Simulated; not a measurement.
# PrTl (Pm-3m): single point with PBE

Aim: the single point of PrTl with PBE.

Everything below comes from runs of the program. Logs are shortened: lines on timing, memory, paths and dates and some standing lists are left out, and cuts for length are marked.

## (1) The crystal as given

Symmetry: Pm-3m, No. 221, cubic system. The conventional cell has a = 3.916 Å, b = 3.916 Å, c = 3.916 Å, α = 90.00°, β = 90.00°, γ = 90.00°. Around Tl (site symmetry m-3m) lie 8 Pr at 3.39 Å. Pr (site symmetry m-3m) is surrounded by 8 Tl at 3.39 Å.

The cell comes from a database or a generator and needn't be the stable form of this composition.

## (2) Single point, PBE, collinear spin, ferromagnetic start

Contents of input.yaml:

```yaml
crystal:
  lattice:
    - [3.9156306, 0.0, 0.0]
    - [0.0, 3.9156306, 0.0]
    - [0.0, 0.0, 3.9156306]
  atoms:
    - { symbol: Tl, position: [0.5, 0.5, 0.5] }
    - { symbol: Pr, position: [0.0, 0.0, 0.0], spin: 3.5 }
hamiltonian:
  xc: pbe
  pseudopotentials: { kind: paw }
magnetization:
  spin_polarized: true
kpoints:
  mp_grid: { grid: [7, 7, 7] }
scf:
  occupations: { method: fermi_dirac, width: 0.05 }
output:
  forces: true
  stress: true
  eigenvalues: true
```

Potentials or basis: built-in PAW.

Launch:

```bash
$ dft run input.yaml --threads 2 --pin off --max-ram 5120MiB --backend cpu --events-out ev --progress --plain --runs-dir out
```

Log:

```text
Warning: where this run starts from atoms, the 4f shell of Pr (site 1, from 0) starts with a moment of 2.02 μB, by Hund's first rule and in the place of the 3.50 μB that the deck gives it, the electrons of either spin spread evenly over its orbitals. The first iterations hold it so, then one of them chooses the order of the orbitals in the run's own bands; that SCF has its whole band count from the start. To start from spheres of the given moment, with no order chosen, type scf.initial_density.shell_occupations: []
Warning: RAYON_NUM_THREADS=2 ignored (pool sized by the plan → 2); use --threads N
band count auto-derived: 22 (N_el = 26.0; filled up to band 13; 19 by the electrons, moments and atoms)
Engine: dft, aarch64-unknown-linux-gnu
Pseudopotentials: kind: paw
Pseudopotential: Tl, paw, valence charge 13, recommended cutoff 420 eV (normal), Tl.paw
Pseudopotential: Pr, paw, valence charge 13, recommended cutoff 420 eV (normal), Pr.paw
Functional definition: PBE
  parameter kappa = 0.804
  parameter beta = 0.06672455060314922
  exchange = pbe_x(kappa = kappa, mu = beta*pi^2/3)
  correlation = pbe_c(beta = beta)
Crystal: 2 atoms, lattice volume = 60.035 Å³
Basis set: ecut = 420 eV, 1189 PW (Γ), exchange–correlation on 54×54×54 points (8 copies of the dense FFT grid, shifted against one another)
Bands: 22, of which v1, the nominal top of the filled ones, is band 13 counted from 1 (12 counted from 0)
Symmetry: 48 space group operations
Space group: Pm-3m (ITA 221), of the structure as read, at distance tolerance 3.9e-5 Å
Magnetic group: BNS 221.92 (UNI 1594), of the structure as read, at distance tolerance 3.9e-5 Å
k-points: 20 of 343
Non-local potential: Tl, projectors of the file, l = 0: 2, l = 1: 2, l = 2: 2, l = 3: 1
Non-local potential: Pr, projectors of the file, l = 0: 3, l = 1: 2, l = 2: 2, l = 3: 3
PAW form: soft (Blöchl's): semilocal exchange-correlation on the pseudo side does not see the compensation charge
PAW one-centre angular grid: Tl, 590 points (default); XC on 64 Gauss nodes
PAW one-centre angular grid: Pr, 590 points (default); XC on 64 Gauss nodes
Initial density: superposition of atomic densities (chi_scale 0.1, normalization cell, long waves kept (reshape's long-wave potential 0.00 eV rms))
Initial wavefunctions: pseudopotential atomic-orbital guess
Functional: x = pbe(κ = 0.804, μ = 0.2195149727645171), c = pbe(β = 0.06672455060314922)
SCF iter   1: F=—  HF=-18382.043481 eV  |F-HF|=—  |Δ(HF+E_count)|=         —  Δρ=3.48e-2 (↑3.48e-2 ↓3.25e-2)  dr2=1.90e0  dr2_m=4.27e-1  M=2.261 μB ∫|m|=2.269 μB  β_m=0.30  ethr=3.10e-3  ⟨swp⟩=5.6  Hψ=3640  notcnv=0
preconditioner: auto → Kerker (q_TF=auto, 2.373 Å⁻¹)  [metal: Δε(μ)=0.009 eV  Ē_g=9.469 eV  σ=0.050 eV  W_gap=0.04  n_scr=18 (ndim 8)  ℏωp=23.5 eV  f_vac=0.000  D(μ)=21.03/eV (n_scr^D=484)]
spin=Collinear: Kerker preconditioning applied to the charge; magnetization (m = ρ↑ − ρ↓) channel mixes plain (no charge-response kernel on spin).
SCF iter   2: F=—  HF=-18380.892773 eV  |F-HF|=—  |Δ(HF+E_count)|=    1.15e0  Δρ=2.48e-2 (↑2.48e-2 ↓2.21e-2)  dr2=8.87e-1  dr2_m=2.16e-1  M=2.293 μB ∫|m|=2.309 μB  β_m=0.60  ethr=3.10e-3  ⟨swp⟩=1.9  Hψ=1473  notcnv=0  defer=14
SCF iter   3: F=—  HF=-18379.575939 eV  |F-HF|=—  |Δ(HF+E_count)|=    1.32e0  Δρ=6.30e-3 (↑6.30e-3 ↓3.22e-3)  dr2=3.81e-2  dr2_m=6.33e-3  M=2.453 μB ∫|m|=2.478 μB  β_m=0.80  ethr=3.10e-3  ⟨swp⟩=2.5  Hψ=1818  notcnv=0  defer=16
SCF iter   4: F=—  HF=-18379.238305 eV  |F-HF|=—  |Δ(HF+E_count)|=   3.38e-1  Δρ=1.76e-3 (↑1.76e-3 ↓1.45e-3)  dr2=3.11e-3  dr2_m=6.15e-4  M=2.587 μB ∫|m|=2.606 μB  β_m=0.90  ethr=1.47e-4  ⟨swp⟩=3.0  Hψ=2208  notcnv=0  defer=23
SCF iter   5: F=—  HF=-18379.220076 eV  |F-HF|=—  |Δ(HF+E_count)|=         —  Δρ=1.42e-2 (↑1.42e-2 ↓1.49e-3)  dr2=2.32e-2  dr2_m=2.91e-2  M=2.770 μB ∫|m|=2.771 μB  β_m=0.90  ethr=1.20e-5  ⟨swp⟩=2.0  Hψ=1661  notcnv=0  defer=23
Mixer restart at iter 5: flushing history
SCF iter   6: F=—  HF=-18379.374409 eV  |F-HF|=—  |Δ(HF+E_count)|=         —  Δρ=1.95e-2 (↑1.95e-2 ↓2.32e-3)  dr2=2.47e-1  dr2_m=5.38e-2  M=3.019 μB ∫|m|=3.019 μB  β_m=0.90  ethr=1.20e-5  ⟨swp⟩=2.7  Hψ=1783  notcnv=0  defer=23
Mixer restart at iter 6: flushing history
SCF iter   7: F=—  HF=-18379.315475 eV  |F-HF|=—  |Δ(HF+E_count)|=         —  Δρ=1.15e-2 (↑1.15e-2 ↓1.98e-3)  dr2=6.17e-2  dr2_m=2.21e-2  M=2.914 μB ∫|m|=2.915 μB  β_m=0.90  ethr=1.20e-5  ⟨swp⟩=4.1  Hψ=2978  notcnv=0  defer=27
Mixer restart at iter 7: flushing history
SCF iter   8: F=—  HF=-18379.369089 eV  |F-HF|=—  |Δ(HF+E_count)|=   5.36e-2  Δρ=2.67e-3 (↑2.67e-3 ↓1.11e-3)  dr2=5.07e-3  dr2_m=1.08e-3  M=2.937 μB ∫|m|=2.938 μB  β_m=0.78  ethr=1.20e-5  ⟨swp⟩=4.1  Hψ=2898  notcnv=0  defer=27
[... 13 lines left out ...]
spin=Collinear: Kerker preconditioning applied to the charge; magnetization (m = ρ↑ − ρ↓) channel mixes plain (no charge-response kernel on spin).
SCF iter   2: F=—  HF=-18380.894328 eV  |F-HF|=—  |Δ(HF+E_count)|=    1.15e0  Δρ=2.48e-2 (↑2.48e-2 ↓2.21e-2)  dr2=8.86e-1  dr2_m=2.16e-1  M=2.293 μB ∫|m|=2.309 μB  β_m=0.60  ethr=3.10e-3  ⟨swp⟩=2.0  Hψ=3254  notcnv=0  defer=36
SCF iter   3: F=—  HF=-18379.571702 eV  |F-HF|=—  |Δ(HF+E_count)|=    1.32e0  Δρ=6.32e-3 (↑6.32e-3 ↓3.23e-3)  dr2=3.81e-2  dr2_m=6.39e-3  M=2.452 μB ∫|m|=2.477 μB  β_m=0.80  ethr=3.10e-3  ⟨swp⟩=2.5  Hψ=3949  notcnv=0  defer=39
SCF iter   4: F=—  HF=-18379.232659 eV  |F-HF|=—  |Δ(HF+E_count)|=   3.39e-1  Δρ=1.77e-3 (↑1.77e-3 ↓1.46e-3)  dr2=3.14e-3  dr2_m=6.11e-4  M=2.585 μB ∫|m|=2.604 μB  β_m=0.90  ethr=1.46e-4  ⟨swp⟩=3.0  Hψ=4863  notcnv=0  defer=54
SCF iter   5: F=—  HF=-18379.213623 eV  |F-HF|=—  |Δ(HF+E_count)|=         —  Δρ=1.79e-2 (↑1.79e-2 ↓1.53e-3)  dr2=3.51e-2  dr2_m=4.56e-2  M=2.762 μB ∫|m|=2.764 μB  β_m=0.90  ethr=1.21e-5  ⟨swp⟩=2.0  Hψ=3650  notcnv=0  defer=54
Mixer restart at iter 5: flushing history
iteration 5: the lowest order of the open f orbitals that was found in this iteration's bands is taken; the next order that was found lies 43 meV over it there
SCF iter   6: F=—  HF=-18379.448122 eV  |F-HF|=—  |Δ(HF+E_count)|=         —  Δρ=2.40e-2 (↑2.40e-2 ↓2.50e-3)  dr2=3.63e-1  dr2_m=8.00e-2  M=3.031 μB ∫|m|=3.031 μB  β_m=0.90  ethr=1.21e-5  ⟨swp⟩=3.1  Hψ=4229  notcnv=0  defer=54
Mixer restart at iter 6: flushing history
SCF iter   7: F=—  HF=-18379.367141 eV  |F-HF|=—  |Δ(HF+E_count)|=         —  Δρ=1.37e-2 (↑1.37e-2 ↓2.39e-3)  dr2=8.92e-2  dr2_m=3.14e-2  M=2.902 μB ∫|m|=2.903 μB  β_m=0.90  ethr=1.21e-5  ⟨swp⟩=4.8  Hψ=7499  notcnv=0  defer=77
Mixer restart at iter 7: flushing history
SCF iter   8: F=—  HF=-18379.440850 eV  |F-HF|=—  |Δ(HF+E_count)|=   7.37e-2  Δρ=3.44e-3 (↑3.44e-3 ↓1.35e-3)  dr2=7.93e-3  dr2_m=1.81e-3  M=2.933 μB ∫|m|=2.933 μB  β_m=0.77  ethr=1.21e-5  ⟨swp⟩=4.3  Hψ=6774  notcnv=0  defer=79
SCF iter   9: F=—  HF=-18379.413595 eV  |F-HF|=—  |Δ(HF+E_count)|=   2.73e-2  Δρ=3.71e-3 (↑3.71e-3 ↓3.66e-4)  dr2=8.61e-3  dr2_m=1.93e-3  M=2.891 μB ∫|m|=2.892 μB  β_m=0.89  ethr=1.21e-5  ⟨swp⟩=3.2  Hψ=4785  notcnv=0  defer=79
SCF iter  10: F=—  HF=-18379.435129 eV  |F-HF|=—  |Δ(HF+E_count)|=   2.15e-2  Δρ=9.66e-4 (↑9.66e-4 ↓3.18e-4)  dr2=1.34e-3  dr2_m=9.64e-5  M=2.845 μB ∫|m|=2.846 μB  β_m=0.94  ethr=1.21e-5  ⟨swp⟩=3.0  Hψ=4355  notcnv=0  defer=79
SCF iter  11: F=—  HF=-18379.434863 eV  |F-HF|=—  |Δ(HF+E_count)|=   2.66e-4  Δρ=4.68e-4 (↑4.68e-4 ↓7.67e-5)  dr2=1.86e-4  dr2_m=2.82e-5  M=2.853 μB ∫|m|=2.854 μB  β_m=0.97  ethr=5.16e-6  ⟨swp⟩=1.4  Hψ=2256  notcnv=0  defer=73
SCF iter  12: F=—  HF=-18379.435051 eV  |F-HF|=—  |Δ(HF+E_count)|=   1.87e-4  Δρ=8.48e-5 (↑8.48e-5 ↓2.23e-5)  dr2=5.41e-6  dr2_m=9.24e-7  M=2.851 μB ∫|m|=2.852 μB  β_m=0.99  ethr=7.16e-7  ⟨swp⟩=2.0  Hψ=3697  notcnv=0  defer=73
SCF iter  13: F=—  HF=-18379.937236 eV  |F-HF|=—  |Δ(HF+E_count)|=         —  Δρ=2.52e-2 (↑2.52e-2 ↓3.87e-4)  dr2=5.60e-2  dr2_m=8.80e-2  M=2.838 μB ∫|m|=2.839 μB  β_m=1.00  ethr=2.08e-8  ⟨swp⟩=2.0  Hψ=3161  notcnv=0  defer=73
Mixer restart at iter 13: flushing history
SCF iter  14: F=—  HF=-18379.390051 eV  |F-HF|=—  |Δ(HF+E_count)|=   5.47e-1  Δρ=2.99e-3 (↑2.99e-3 ↓6.13e-4)  dr2=1.57e-3  dr2_m=1.25e-3  M=2.832 μB ∫|m|=2.833 μB  β_m=0.99  ethr=1.92e-4  ⟨swp⟩=3.1  Hψ=4233  notcnv=0  defer=71
SCF iter  15: F=—  HF=-18379.392919 eV  |F-HF|=—  |Δ(HF+E_count)|=   2.87e-3  Δρ=1.69e-3 (↑1.69e-3 ↓3.26e-4)  dr2=1.22e-3  dr2_m=4.57e-4  M=2.806 μB ∫|m|=2.808 μB  β_m=0.99  ethr=6.03e-6  ⟨swp⟩=2.1  Hψ=4030  notcnv=0  defer=70
SCF iter  16: F=—  HF=-18379.393822 eV  |F-HF|=—  |Δ(HF+E_count)|=         —  Δρ=6.83e-4 (↑6.83e-4 ↓1.63e-4)  dr2=1.09e-4  dr2_m=7.57e-5  M=2.801 μB ∫|m|=2.803 μB  ethr=4.71e-6  ⟨swp⟩=2.0  Hψ=3960  notcnv=0  defer=69
Mixer restart at iter 16: flushing history
SCF iter  17: F=—  HF=-18379.435056 eV  |F-HF|=—  |Δ(HF+E_count)|=         —  Δρ=3.65e-5 (↑3.65e-5 ↓8.69e-6)  dr2=8.36e-7  dr2_m=1.84e-7  M=2.850 μB ∫|m|=2.851 μB  β_m=0.99  ethr=2.08e-8  ⟨swp⟩=4.9  Hψ=5893  notcnv=0  defer=46
SCF iter  18: F=—  HF=-18379.435058 eV  |F-HF|=—  |Δ(HF+E_count)|=   1.66e-6  Δρ=1.55e-5 (↑1.55e-5 ↓4.64e-6)  dr2=2.06e-7  dr2_m=2.76e-8  M=2.850 μB ∫|m|=2.851 μB  β_m=1.00  ethr=3.22e-9  ⟨swp⟩=2.1  Hψ=3846  notcnv=0  defer=46
SCF iter  19: F=—  HF=-18379.435058 eV  |F-HF|=—  |Δ(HF+E_count)|=   4.80e-7  Δρ=1.78e-5 (↑1.78e-5 ↓2.35e-6)  dr2=2.55e-7  dr2_m=3.99e-8  M=2.850 μB ∫|m|=2.851 μB  β_m=1.00  ethr=7.92e-10  ⟨swp⟩=2.0  Hψ=3103  notcnv=0  defer=46
SCF iter  20: F=—  HF=-18379.435058 eV  |F-HF|=—  |Δ(HF+E_count)|=   8.27e-8  Δρ=9.32e-6 (↑9.32e-6 ↓2.40e-6)  dr2=5.59e-8  dr2_m=1.36e-8  M=2.850 μB ∫|m|=2.851 μB  β_m=0.89  ethr=7.92e-10  ⟨swp⟩=2.0  Hψ=3159  notcnv=0  defer=47
SCF iter  21: F=—  HF=-18379.435058 eV  |F-HF|=—  |Δ(HF+E_count)|=   7.03e-8  Δρ=2.79e-6 (↑2.79e-6 ↓9.43e-7)  dr2=4.96e-9  dr2_m=1.14e-9  M=2.850 μB ∫|m|=2.851 μB  β_m=0.95  ethr=2.15e-10  ⟨swp⟩=2.0  Hψ=3149  notcnv=0  defer=47
SCF iter  22: F=-18379.435058 eV  HF=-18379.435058 eV  |F-HF|=1.57e-8  |Δ(HF+E_count)|=   1.12e-8  Δρ=5.04e-6 (↑5.04e-6 ↓5.65e-7)  dr2=1.63e-8  dr2_m=3.63e-9  M=2.850 μB ∫|m|=2.851 μB  ethr=1.91e-11  ⟨swp⟩=3.2  Hψ=6714  notcnv=0
SCF 2 converged in 22 iterations: F = -18379.435058 eV  dr2 = 1.63e-8
SCF converged after 22 iterations
Magnetization: 2.8500 μB (14.4250 up, 11.5750 down)
Absolute magnetization: 2.8504 μB (∫|ρ↑−ρ↓|, with the PAW one-centre terms)
Spin contamination: 0.0190 ħ² per cell (⟨S²⟩ above its minimum at these occupations)
Per-site moments (μB) at R_I (Å): [(0.05463925768042787, 1.398802173217228), (2.4739776336400623, 1.398802173217228)]
Free energy (F): -18379.435058 eV
Harris-Foulkes:  -18379.435058 eV  (|F-HF|=1.57e-8)
Internal energy: -18379.367717 eV  (E = F + TS)
E sigma→0 (E₀):  -18379.401388 eV
Entropy (-TS):   -0.067341 eV (-33.671 meV/atom)
Fermi energy:    12.045691 eV
--- Per-component energies (eV) ---
  E_band       = 5.331667
  E_kinetic    = 673.531790
  E_local      = -1437.047335  (includes V_loc(G=0)·N_el)
  E_nonlocal   = 387.833646
  E_hartree    = 523.272508
  E_xc         = -451.426197
  E_vxc        = -384.132123  (∫ρ·V_xc dr)
  E_paw        = -15813.771189  (= ΣΔE_a)
  E_vpaw       = -281.401843  (= ΣTr[D̂ρ^β])
  E_aug_tail   = 0.000034  (compensation charges beyond the density's cutoff)
  E_ewald      = -2261.760974
  E_smearing   = -0.067341  (= −TS)
  E_closure    = 0.000000  (closes the sum)
  Σ components = -18379.435058   (vs F -18379.435058, Δ=0.00e0)
--- Forces (eV/Å), atoms counted from 1 ---
  atom   1  Tl     0.00000000     0.00000000    -0.00000000
  atom   2  Pr    -0.00000000     0.00000000    -0.00000000
  max |Σ_I F_I| component: 4.13e-29 eV/Å
--- Stress (GPa, compression-positive) ---
        1.031268       0.042935       0.042935
        0.042935       1.031268       0.042935
        0.042935       0.042935       1.031268
  P = ⅓ Tr σ = 1.0313 GPa (10.313 kbar)
--- Band table (eV; the first three rows and the last of 88) ---
  k-point 0 ↑: bands = ["-24.0261", "-5.9284", "-5.9284", "-5.9201", "0.5631", "0.5631", "0.7244", "0.7244", "0.7246", "3.8426", "11.6821", "11.6821", "11.8973", "11.8973", "12.0329", "12.5611", "12.6270", "12.7202", "12.7202", "15.6687", "15.6687", "15.7194"]
  k-point 1 ↑: bands = ["-24.0211", "-6.0180", "-5.9237", "-5.9180", "0.5687", "0.6058", "0.7232", "0.7233", "0.7269", "4.1013", "11.5061", "11.7153", "11.8783", "11.9109", "12.0320", "12.5386", "12.6305", "12.7146", "12.7250", "14.4489", "14.4639", "14.7886"]
  k-point 2 ↑: bands = ["-24.0098", "-6.2164", "-5.9132", "-5.9075", "0.5813", "0.7015", "0.7208", "0.7210", "0.7323", "4.7973", "10.2623", "11.7984", "11.9235", "11.9518", "12.0454", "12.5669", "12.6249", "12.7052", "12.7611", "13.4341", "13.4381", "15.1268"]
  k-point 43 ↓: bands = ["-22.8311", "-5.3343", "-5.3250", "-5.3225", "0.7002", "0.7234", "0.7256", "0.8975", "0.8975", "7.0493", "10.0767", "10.0859", "10.6728", "13.6483", "13.7658", "13.7721", "13.7748", "14.1974", "14.1983", "14.4148", "16.8558", "16.8688"]
```

Wall time 15 s (2 threads of Arm Neoverse V2, shared host); peak memory 0.39 GiB.

Results:

```
Free energy            : -18379.4351 eV
Pressure               : 1.0 GPa
Band gap on the k mesh : none (metal or under the smearing width)
Net moment             : 2.85 μB per cell
Absolute moment        : 2.85 μB per cell
Site moments           : Tl +0.05; Pr +2.47 μB
```

Levels at points of the mesh, in eV from the Fermi level:
Spin up:
| k point | band 11 | band 12 | band 13 | band 14 | band 15 | band 16 | band 17 | band 18 | band 19 | band 20 |
| --- | --- | --- | --- | --- | --- | --- | --- | --- | --- | --- |
| (0.00, 0.00, 0.00) | -0.36 | -0.36 | -0.15 | -0.15 | -0.01 | 0.52 | 0.58 | 0.67 | 0.67 | 3.62 |
Spin down:
```
           k point  band 9  band 10  band 11  band 12  band 13  band 14  band 15  band 16
(0.00, 0.00, 0.00)  -11.31    -8.01     0.43     0.43     1.39     1.53     1.53     1.55
```

Caveat: the magnetic or orbital state may not be the lowest; without U or exact exchange the f levels are misplaced, which can close gaps and shift moments and volumes.
